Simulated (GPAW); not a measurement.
# HfN (Fm-3m) in GPAW: a series of runs

Aim: see how the results for HfN move with the level of theory and the settings. Levels: r2SCAN+D3(BJ), LDA. Tasks: phonons, band structure.

Everything below comes from runs of GPAW 26.7.0. Logs are shortened: lines on timing, memory, paths and dates and some standing lists are left out, and cuts for length are marked. The log counts tension as positive stress, the text compression.

## (1) The crystal as given

Symmetry: Fm-3m, No. 225, cubic system. The conventional cell has a = 4.512 Å, b = 4.512 Å, c = 4.512 Å, α = 90.00°, β = 90.00°, γ = 90.00°. Hf (site symmetry m-3m) has 6 N at 2.26 Å as nearest neighbours. N (site symmetry m-3m) has 6 Hf at 2.26 Å as nearest neighbours.

## (2) Phonons, r2SCAN+D3(BJ)

The input, run.py:

```python
import json
import numpy as np
from ase import Atoms
from ase.calculators.mixing import SumCalculator
from ase.constraints import FixSymmetry
from ase.filters import FrechetCellFilter
from ase.io import write
from ase.optimize import BFGS
from dftd3.ase import DFTD3
from phonopy import Phonopy
from phonopy.structure.atoms import PhonopyAtoms
from gpaw import GPAW, PW

atoms = Atoms(['Hf', 'N'],
              cell=[[0.0, 2.256, 2.256],
                    [2.256, 0.0, 2.256],
                    [2.256, 2.256, 0.0]],
              scaled_positions=[[0.0, 0.0, 0.0],
                                [0.5, 0.5, 0.5]],
              pbc=True)

calc = GPAW(mode=PW(680),
            xc='MGGA_X_R2SCAN+MGGA_C_R2SCAN',
            kpts={'size': (10, 10, 10), 'gamma': True},
            occupations={'name': 'fermi-dirac', 'width': 0.2},
            nbands=19,
            convergence={'density': 1e-06, 'eigenstates': 1e-09},
            maxiter=75,
            txt='gpaw.txt')
atoms.calc = SumCalculator([calc, DFTD3(method='r2scan', damping='d3bj')])
atoms.set_constraint(FixSymmetry(atoms))
BFGS(FrechetCellFilter(atoms), trajectory='relax.traj', logfile='-').run(fmax=0.005, steps=40)
atoms.set_constraint()
energy = atoms.get_potential_energy()
forces = atoms.get_forces()
stress = atoms.get_stress()
calc.write('gs.gpw')
write('result.traj', atoms)
print('Cell:', atoms.cell.cellpar().round(4))
print(atoms.get_scaled_positions().round(5))

def force_constants(scale):
    unit = PhonopyAtoms(symbols=atoms.get_chemical_symbols(), cell=atoms.cell[:] * scale**(1 / 3),
                        scaled_positions=atoms.get_scaled_positions())
    ph = Phonopy(unit, supercell_matrix=np.diag([1, 1, 1]), primitive_matrix=np.eye(3), symprec=1e-4)
    ph.generate_displacements(distance=0.03)
    forces = []
    for i, sc in enumerate(ph.supercells_with_displacements):
        a = Atoms(sc.symbols, cell=sc.cell, scaled_positions=sc.scaled_positions, pbc=True)
        c = GPAW(mode=PW(680),
                 xc='MGGA_X_R2SCAN+MGGA_C_R2SCAN',
                 kpts={'size': (10, 10, 10), 'gamma': True},
                 occupations={'name': 'fermi-dirac', 'width': 0.2},
                 nbands=19,
                 convergence={'density': 1e-06, 'eigenstates': 1e-09},
                 maxiter=75,
                 txt=f'disp-{scale:.3f}-{i:02d}.txt')
        a.calc = SumCalculator([c, DFTD3(method='r2scan', damping='d3bj')])
        f = a.get_forces()
        forces.append(f - f.mean(axis=0))
        print(f'displacement {i}: drift', f.mean(axis=0).round(5), flush=True)
    ph.forces = forces
    ph.produce_force_constants()
    ph.symmetrize_force_constants()
    return ph

qpoints = [[0.0, 0.0, 0.0]]
results = {}
for scale in [1.0]:
    ph = force_constants(scale)
    ph.run_qpoints(qpoints)
    nu = ph.qpoints.frequencies * 33.35641  # THz to cm^-1
    results[f'{scale:.3f}'] = nu.tolist()
    for qp, f in zip(qpoints, nu):
        print(scale, np.round(qp, 4), f.round(2))
json.dump(results, open('phonons.json', 'w'))
```

Potentials or basis: GPAW PAW data sets (gpaw-data 1.2.1), pw.

Run with:

```sh
$ OMP_NUM_THREADS=1 python run.py
```

gpaw.txt:

```text
__  _  _
 | _ |_)|_||  |
 |__||  | ||/\| - 26.7.0

Input parameters:
  mode=PW(ecut=680.0),
  convergence={'density': 1e-06, 'eigenstates': 1e-09},
  kpts=MonkhorstPack(size=(10, 10, 10), gamma=True),
  maxiter=75,
  nbands=19,
  occupations=Occupations(name='fermi-dirac', width=0.2),
  xc=XC(name='MGGA_X_R2SCAN+MGGA_C_R2SCAN')

Diagonalizing LCAO Hamiltonian
Converting LCAO to pw mode

              N

       Hf

Atoms  # Å, Bohr magnetons
|   | symbol |        x |        y |        z |    initial magnetic moments |
|---|--------|----------|----------|----------|-----------------------------|
| 0 |     Hf | 0.000000 | 0.000000 | 0.000000 | ( 0.0000,  0.0000,  0.0000) |
| 1 |      N | 2.256000 | 2.256000 | 2.256000 | ( 0.0000,  0.0000,  0.0000) |

Unit cell  # Å
| periodic |        x |        y |        z |  lengths |    angles |
|----------|----------|----------|----------|----------|-----------|
|      yes | 0.000000 | 2.256000 | 2.256000 | 3.190466 | 60.000000 |
|      yes | 2.256000 | 0.000000 | 2.256000 | 3.190466 | 60.000000 |
|      yes | 2.256000 | 2.256000 | 0.000000 | 3.190466 | 60.000000 |

Number of symmetries: 48
Symmetry operations  # r_c * U_cc + t_c -> r_c
|    | kind |            matrix            |
|----|------|------------------------------|
|  0 |  σ   |  1, 0, 0,  1, 0,-1,  1,-1, 0 |
|  1 |  C2  |  1, 0, 0,  1,-1, 0,  1, 0,-1 |
|  2 |  E   |  1, 0, 0,  0, 1, 0,  0, 0, 1 |
|  3 |  σ   |  1, 0, 0,  0, 0, 1,  0, 1, 0 |
|  4 |  C4  |  1, 0,-1,  1, 0, 0,  1,-1, 0 |
|  5 |  S6  |  1, 0,-1,  1,-1, 0,  1, 0, 0 |
|  6 |  σ   |  1, 0,-1,  0, 1,-1,  0, 0,-1 |
|  7 |  C3  |  1, 0,-1,  0, 0,-1,  0, 1,-1 |
[... 172 lines left out ...]
SCF iterations
|iter     | |      energy | eigst |  dens |
|---------|-|-------------|-------|-------|
|iter:   1| |  -38.539703 | +0.03 |       |
|iter:   2| |  -34.285554 | -1.58 | -0.90 |
|iter:   3| |  -33.255175 | -1.25 | -0.96 |
|iter:   4| |  -33.309651 | -2.44 | -1.58 |
|iter:   5| |  -33.328061 | -2.97 | -1.80 |
|iter:   6| |  -33.328106 | -4.58 | -2.89 |
|iter:   7| |  -33.328164c| -5.56 | -3.26 |
|iter:   8| |  -33.328172c| -6.51 | -3.90 |
|iter:   9| |  -33.328172c| -8.06 | -4.72 |
|iter:  10| |  -33.328172c| -8.56 | -5.18 |
|iter:  11| |  -33.328172c| -9.33c| -5.97 |
|iter:  12| |  -33.328172c|-10.37c| -6.73c|

Converged in 12 steps
Energy contributions relative to reference atoms: (reference = -411367.836780)

Energy contributions:
  Kinetic:          30.962274
  Coulomb:         -29.875087
  Zero:             -0.401833
  External:          0.000000
  Xc:              -33.973837
  Entropy:          -0.079379
  Spinorbit:         0.000000
  ----------------------------
  Free energy:     -33.367862
  Extrapolated:    -33.328172

dipole moment: (-16.275251, -16.275251, -16.275251)  # |e|*Ang

Fermi level: 14.137
Eigenvalues  # (at kpt = [0.000, 0.000, 0.000])
| band index |      eig [eV] | occ [0-2] |
|------------|---------------|-----------|
|          0 |       -50.567 |     2.000 |
|        ... |               |           |
|          3 |       -18.470 |     2.000 |
|          4 |        -4.577 |     2.000 |
|          5 |        10.708 |     2.000 |
|          6 |        10.708 |     2.000 |
|          7 |        10.708 |     2.000 |
|          8 |        13.761 |     1.735 |
[... 11 lines left out ...]
No gap
No difference between direct/indirect transitions

Stress tensor  # eV/Ang^3
|         x |         y |         z |
|-----------|-----------|-----------|
| -0.010197 |  0.000000 |  0.000000 |
|  0.000000 | -0.010197 | -0.000000 |
|  0.000000 | -0.000000 | -0.010197 |

Forces  # eV/Ang
|        x |        y |       z |
|----------|----------|---------|
|  0.00000 | -0.00000 | 0.00000 |  # Hf   0
| -0.00000 |  0.00000 | 0.00000 |  # N    1

Interpolating wave functions to new cell

              N

       Hf

Atoms  # Å, Bohr magnetons
|   | symbol |        x |        y |        z |    initial magnetic moments |
|---|--------|----------|----------|----------|-----------------------------|
| 0 |     Hf | 0.000000 | 0.000000 | 0.000000 | ( 0.0000,  0.0000,  0.0000) |
| 1 |      N | 2.254921 | 2.254921 | 2.254921 | ( 0.0000,  0.0000,  0.0000) |

Unit cell  # Å
| periodic |        x |        y |        z |  lengths |    angles |
|----------|----------|----------|----------|----------|-----------|
|      yes | 0.000000 | 2.254921 | 2.254921 | 3.188940 | 60.000000 |
|      yes | 2.254921 | 0.000000 | 2.254921 | 3.188940 | 60.000000 |
|      yes | 2.254921 | 2.254921 | 0.000000 | 3.188940 | 60.000000 |

Number of symmetries: 48
Symmetry operations  # r_c * U_cc + t_c -> r_c
|    | kind |            matrix            |
|----|------|------------------------------|
|  0 |  σ   |  1, 0, 0,  1, 0,-1,  1,-1, 0 |
|  1 |  C2  |  1, 0, 0,  1,-1, 0,  1, 0,-1 |
|  2 |  E   |  1, 0, 0,  0, 1, 0,  0, 0, 1 |
|  3 |  σ   |  1, 0, 0,  0, 0, 1,  0, 1, 0 |
|  4 |  C4  |  1, 0,-1,  1, 0, 0,  1,-1, 0 |
|  5 |  S6  |  1, 0,-1,  1,-1, 0,  1, 0, 0 |
|  6 |  σ   |  1, 0,-1,  0, 1,-1,  0, 0,-1 |
|  7 |  C3  |  1, 0,-1,  0, 0,-1,  0, 1,-1 |
[... 172 lines left out ...]
SCF iterations
|iter     | |      energy | eigst |  dens |
|---------|-|-------------|-------|-------|
|iter:   1| |  -39.440277 | -0.99 |       |
|iter:   2| |  -33.326997 | -1.59 | -1.96 |
|iter:   3| |  -33.327302 | -4.19 | -2.97 |
|iter:   4| |  -33.327721c| -4.65 | -2.98 |
|iter:   5| |  -33.327359c| -5.08 | -2.85 |
|iter:   6| |  -33.327388c| -6.48 | -3.33 |
|iter:   7| |  -33.327389c| -6.31 | -3.45 |
|iter:   8| |  -33.327387c| -7.82 | -4.28 |
|iter:   9| |  -33.327382c| -8.29 | -4.42 |
|iter:  10| |  -33.327380c| -9.29c| -4.64 |
|iter:  11| |  -33.327381c| -9.12c| -4.65 |
|iter:  12| |  -33.327380c| -8.55 | -4.71 |
|iter:  13| |  -33.327381c| -9.32c| -5.09 |
|iter:  14| |  -33.327381c| -9.97c| -5.94 |
|iter:  15| |  -33.327381c|-10.25c| -6.22c|

Converged in 15 steps
Energy contributions relative to reference atoms: (reference = -411367.836780)

Energy contributions:
  Kinetic:          31.243944
  Coulomb:         -30.111937
  Zero:             -0.401065
  External:          0.000000
  Xc:              -34.018691
  Entropy:          -0.079264
  Spinorbit:         0.000000
  ----------------------------
  Free energy:     -33.367013
  Extrapolated:    -33.327381

dipole moment: (-16.266986, -16.266986, -16.266986)  # |e|*Ang

Fermi level: 14.158
Eigenvalues  # (at kpt = [0.000, 0.000, 0.000])
| band index |      eig [eV] | occ [0-2] |
|------------|---------------|-----------|
|          0 |       -50.541 |     2.000 |
|        ... |               |           |
|          3 |       -18.444 |     2.000 |
|          4 |        -4.565 |     2.000 |
|          5 |        10.727 |     2.000 |
|          6 |        10.727 |     2.000 |
|          7 |        10.727 |     2.000 |
|          8 |        13.781 |     1.737 |
[... 11 lines left out ...]
No gap
No difference between direct/indirect transitions

Stress tensor  # eV/Ang^3
|         x |         y |         z |
|-----------|-----------|-----------|
| -0.012872 |  0.000000 |  0.000000 |
|  0.000000 | -0.012872 |  0.000000 |
|  0.000000 |  0.000000 | -0.012872 |

Forces  # eV/Ang
|        x |        y |        z |
|----------|----------|----------|
| -0.00000 |  0.00000 |  0.00000 |  # Hf   0
|  0.00000 | -0.00000 | -0.00000 |  # N    1

Interpolating wave functions to new cell

              N

       Hf

Atoms  # Å, Bohr magnetons
|   | symbol |        x |        y |        z |    initial magnetic moments |
|---|--------|----------|----------|----------|-----------------------------|
| 0 |     Hf | 0.000000 | 0.000000 | 0.000000 | ( 0.0000,  0.0000,  0.0000) |
| 1 |      N | 2.253612 | 2.253612 | 2.253612 | ( 0.0000,  0.0000,  0.0000) |

Unit cell  # Å
| periodic |        x |        y |        z |  lengths |    angles |
|----------|----------|----------|----------|----------|-----------|
|      yes | 0.000000 | 2.253612 | 2.253612 | 3.187088 | 60.000000 |
|      yes | 2.253612 | 0.000000 | 2.253612 | 3.187088 | 60.000000 |
|      yes | 2.253612 | 2.253612 | 0.000000 | 3.187088 | 60.000000 |

Number of symmetries: 48
Symmetry operations  # r_c * U_cc + t_c -> r_c
|    | kind |            matrix            |
|----|------|------------------------------|
|  0 |  σ   |  1, 0, 0,  1, 0,-1,  1,-1, 0 |
|  1 |  C2  |  1, 0, 0,  1,-1, 0,  1, 0,-1 |
|  2 |  E   |  1, 0, 0,  0, 1, 0,  0, 0, 1 |
|  3 |  σ   |  1, 0, 0,  0, 0, 1,  0, 1, 0 |
|  4 |  C4  |  1, 0,-1,  1, 0, 0,  1,-1, 0 |
|  5 |  S6  |  1, 0,-1,  1,-1, 0,  1, 0, 0 |
|  6 |  σ   |  1, 0,-1,  0, 1,-1,  0, 0,-1 |
|  7 |  C3  |  1, 0,-1,  0, 0,-1,  0, 1,-1 |
[... 172 lines left out ...]
SCF iterations
|iter     | |      energy | eigst |  dens |
|---------|-|-------------|-------|-------|
|iter:   1| |  -39.440414 | -0.99 |       |
|iter:   2| |  -33.325962 | -1.59 | -1.95 |
|iter:   3| |  -33.326273 | -4.20 | -2.98 |
|iter:   4| |  -33.336116 | -3.39 | -2.98 |
|iter:   5| |  -33.326221 | -3.47 | -2.00 |
|iter:   6| |  -33.326337 | -4.98 | -3.29 |
|iter:   7| |  -33.326400c| -5.72 | -3.33 |
|iter:   8| |  -33.326359c| -6.17 | -3.31 |
|iter:   9| |  -33.326360c| -7.15 | -4.08 |
|iter:  10| |  -33.326357c| -8.24 | -4.22 |
|iter:  11| |  -33.326352c| -8.44 | -4.34 |
|iter:  12| |  -33.326352c| -9.18c| -4.40 |
|iter:  13| |  -33.326351c| -7.94 | -4.42 |
|iter:  14| |  -33.326352c| -8.82 | -4.81 |
|iter:  15| |  -33.326353c|-10.32c| -5.57 |
|iter:  16| |  -33.326353c| -9.96c| -6.08c|

Converged in 16 steps
Energy contributions relative to reference atoms: (reference = -411367.836780)

Energy contributions:
  Kinetic:          31.588203
  Coulomb:         -30.401279
  Zero:             -0.400427
  External:          0.000000
  Xc:              -34.073289
  Entropy:          -0.079120
  Spinorbit:         0.000000
  ----------------------------
  Free energy:     -33.365913
  Extrapolated:    -33.326353

dipole moment: (-16.256953, -16.256953, -16.256953)  # |e|*Ang

Fermi level: 14.184
Eigenvalues  # (at kpt = [0.000, 0.000, 0.000])
| band index |      eig [eV] | occ [0-2] |
|------------|---------------|-----------|
|          0 |       -50.509 |     2.000 |
|        ... |               |           |
|          3 |       -18.412 |     2.000 |
|          4 |        -4.550 |     2.000 |
|          5 |        10.750 |     2.000 |
|          6 |        10.750 |     2.000 |
|          7 |        10.750 |     2.000 |
|          8 |        13.806 |     1.738 |
[... 11 lines left out ...]
No gap
No difference between direct/indirect transitions

Stress tensor  # eV/Ang^3
|         x |         y |         z |
|-----------|-----------|-----------|
| -0.016180 |  0.000000 |  0.000000 |
|  0.000000 | -0.016180 | -0.000000 |
|  0.000000 | -0.000000 | -0.016180 |

Forces  # eV/Ang
|       x |        y |        z |
|---------|----------|----------|
| 0.00000 | -0.00000 | -0.00000 |  # Hf   0
| 0.00000 |  0.00000 |  0.00000 |  # N    1

# Writing to gs.gpw (mode='')
```

It took 6.1 min on 1 thread of Arm Neoverse V2, shared host; peak memory 0.8 GiB.

What came out:

| Property | Result |
| --- | --- |
| Free energy | -33.7335 eV |
| Relaxed volume | 11.45 Å³/atom |
| Relaxed cell | a = 3.187 Å, b = 3.187 Å, c = 3.187 Å, α = 60.00°, β = 60.00°, γ = 60.00° |
| Space group after relaxing (to 0.05 Å) | Fm-3m (No. 225) |
| Pressure after relaxing | 0.0 GPa |
| Band gap on the k mesh | none (metal or under the smearing width) |
| Highest phonon frequency at Γ | 506 cm⁻¹ |
| Dispersion energy per atom | -0.184 eV |

Final structure:
```
CELL_PARAMETERS angstrom
0.00000 2.25361 2.25361
2.25361 0.00000 2.25361
2.25361 2.25361 0.00000
ATOMIC_POSITIONS crystal
Hf 0.00000 0.00000 0.00000
N 0.50000 0.50000 0.50000
```

Phonon frequencies in cm⁻¹ (negative: imaginary):
```
              q point        frequencies
(0.000, 0.000, 0.000)  0 0 0 506 506 506
```

Caveat: the cutoff is short for stress and forces, so pressures can be off by a GPa or more; the PAW data sets were made with another functional, which shifts forces and pressure a little; pairwise dispersion overbinds metals, which lowers pressure and volume.

[end of part 1 of 2]
